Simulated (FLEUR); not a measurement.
**MoPd: equation of state with r2SCAN**

The system is MoPd.

```
Pd Mo
1.0
     2.79390    0.00000    0.00000
    -1.39695    2.41958    0.00000
     0.00000    0.00000    4.56637
Pd Mo
1 1
Direct
  0.33333 0.66667 0.00000
  0.66667 0.33333 0.50000
```

The cell comes from a database or a generator and needn't be the stable form of this composition.

```
Program                  : FLEUR MaX-R8.1 (later development tree)
Task                     : equation of state
Functional               : r2SCAN
Potentials or basis      : all-electron
Basis                    : FLAPW
Kmax                     : 4.14 1/bohr
k mesh                   : 11 × 11 × 6
Occupations              : fermi-dirac, width 0.05 eV
Spin                     : no spin polarisation
Gmax                     : 12.8 1/bohr
Muffin-tin radii         : Pd 2.37, Mo 2.37 bohr
lmax                     : Pd 10, Mo 10
lnonsphr                 : Pd 10, Mo 10
Local orbitals a species : Pd 5, Mo 5
```

```yaml
Equilibrium_volume: 15.02 Å³/atom
Bulk_modulus_at_fixed_shape_and_positions: 243 GPa
```

Energy against volume, from the lowest point:
| volume (Å³/atom) | energy (meV/atom) |
| --- | --- |
| 14.508 | 12.02 |
| 14.817 | 0.00 |
| 15.434 | 6.06 |
| 16.052 | 45.00 |
| 16.361 | 74.58 |

Caveat: the meta-GGA is that of a development version, with a GGA for the radial functions and cores and without core tails; the cell was scaled at fixed shape and fractional positions, which overstates the stiffness of a crystal with free parameters, most of all of layers and chains.
